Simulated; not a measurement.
# GeP: the cost of one run

Program: an electronic-structure code. Level of theory: DFT PBE, scalar-relativistic, plane waves, PAW. These are calculated values, not measurements.

2 further runs of the same task are left out: 2 set aside as unsound or not needed.

**1. The system as given**

The structure is cubic, space group F-43m (No. 216). Conventional cell: a = 5.732 Å, b = 5.732 Å, c = 5.732 Å, α = 90.00°, β = 90.00°, γ = 90.00°. Around Ge (site symmetry -43m) lie 4 P at 2.48 Å. P (site symmetry -43m) has 4 Ge at 2.48 Å as nearest neighbours.

As a file:

```xyz
32
Lattice="5.7321 5.7321 -5.7321 -5.7321 -5.7321 -5.7321 -5.7321 5.7321 5.7321" Properties=species:S:1:pos:R:3 pbc="T T T"
Ge   -2.8660    0.0000   -2.8660
Ge    0.0000    2.8660   -2.8660
Ge    2.8660    5.7321   -2.8660
Ge   -2.8660    5.7321   -2.8660
Ge   -5.7321    0.0000    0.0000
Ge   -2.8660    2.8660    0.0000
Ge    0.0000    5.7321    0.0000
Ge   -2.8660    2.8660   -5.7321
Ge    0.0000    2.8660   -8.5981
Ge    0.0000    0.0000   -5.7321
Ge    2.8660    2.8660   -5.7321
Ge   -5.7321    2.8660    2.8660
Ge   -8.5981    0.0000   -2.8660
Ge   -5.7321    2.8660   -2.8660
Ge    0.0000    0.0000    0.0000
Ge   -2.8660   -2.8660   -5.7321
P     1.4330    1.4330   -1.4330
P    -1.4330   -1.4330   -7.1651
P     1.4330    1.4330   -7.1651
P     1.4330    7.1651   -1.4330
P    -1.4330    1.4330    1.4330
P    -4.2991   -1.4330   -4.2991
P    -1.4330    1.4330   -4.2991
P     1.4330    4.2991   -4.2991
P    -1.4330   -1.4330   -1.4330
P    -1.4330    7.1651    1.4330
P    -4.2991    4.2991   -4.2991
P    -7.1651   -1.4330   -1.4330
P    -4.2991    1.4330   -1.4330
P    -1.4330    4.2991   -1.4330
P    -7.1651    1.4330    1.4330
P    -4.2991    4.2991    1.4330
```

It goes back to an entry of the Materials Project, which need not be the stable form.

It is built from the cell relaxed beforehand with the same method (23.54 Å³/atom).

**2. The perfect supercell on the trajectory's mesh**

File input.yaml:

```yaml
crystal:
  lattice:
    - [5.7320867199, 5.7320867199, -5.7320867199]
    - [-5.7320867199, -5.7320867199, -5.7320867199]
    - [-5.7320867199, 5.7320867199, 5.7320867199]
  atoms:
    - { symbol: Ge, position: [0.25, 0.5, 0.25] }
    - { symbol: Ge, position: [0.5, 0.25, 0.25] }
    - { symbol: Ge, position: [0.75, 0.0, 0.25] }
    - { symbol: Ge, position: [0.75, 0.5, 0.75] }
    - { symbol: Ge, position: [0.0, 0.5, 0.5] }
    - { symbol: Ge, position: [0.25, 0.25, 0.5] }
    - { symbol: Ge, position: [0.5, 0.0, 0.5] }
    - { symbol: Ge, position: [0.75, 0.75, 0.5] }
    - { symbol: Ge, position: [1.0, 0.75, 0.25] }
    - { symbol: Ge, position: [0.5, 0.5, 0.0] }
    - { symbol: Ge, position: [0.75, 0.25, 0.0] }
    - { symbol: Ge, position: [0.0, 0.25, 0.75] }
    - { symbol: Ge, position: [0.25, 1.0, 0.75] }
    - { symbol: Ge, position: [0.5, 0.75, 0.75] }
    - { symbol: Ge, position: [0.0, 0.0, 0.0] }
    - { symbol: Ge, position: [0.25, 0.75, 0.0] }
    - { symbol: P, position: [0.25, 0.0, 0.0] }
    - { symbol: P, position: [0.5, 0.75, 0.0] }
    - { symbol: P, position: [0.75, 0.5, 0.0] }
    - { symbol: P, position: [0.75, 0.0, 0.5] }
    - { symbol: P, position: [0.0, 0.0, 0.25] }
    - { symbol: P, position: [0.25, 0.75, 0.25] }
    - { symbol: P, position: [0.5, 0.5, 0.25] }
    - { symbol: P, position: [0.75, 0.25, 0.25] }
    - { symbol: P, position: [0.0, 0.25, 0.0] }
    - { symbol: P, position: [0.5, 0.0, 0.75] }
    - { symbol: P, position: [0.75, 0.75, 0.75] }
    - { symbol: P, position: [0.0, 0.75, 0.5] }
    - { symbol: P, position: [0.25, 0.5, 0.5] }
    - { symbol: P, position: [0.5, 0.25, 0.5] }
    - { symbol: P, position: [0.0, 0.5, 0.75] }
    - { symbol: P, position: [0.25, 0.25, 0.75] }
  symmetry: { detect: false }
basis:
  ecutwfc: 420
kpoints:
  mp_grid: { grid: [2, 2, 2], shift: [0.5, 0.5, 0.5] }
hamiltonian:
  xc: pbe
scf:
  occupations: { method: gaussian, width: 0.1 }
output:
  forces: true
  stress: true
  eigenvalues: true
```

Launch:

```sh
dft run input.yaml --threads 4 --pin off --max-ram 9216MiB --backend cpu --events-out ev --progress --plain --runs-dir out
```

**Question.** How long does this run take on 4 threads of Arm Neoverse V1, shared host, and how much memory does it need?

About 22 s, with a peak of 2.5 GiB.
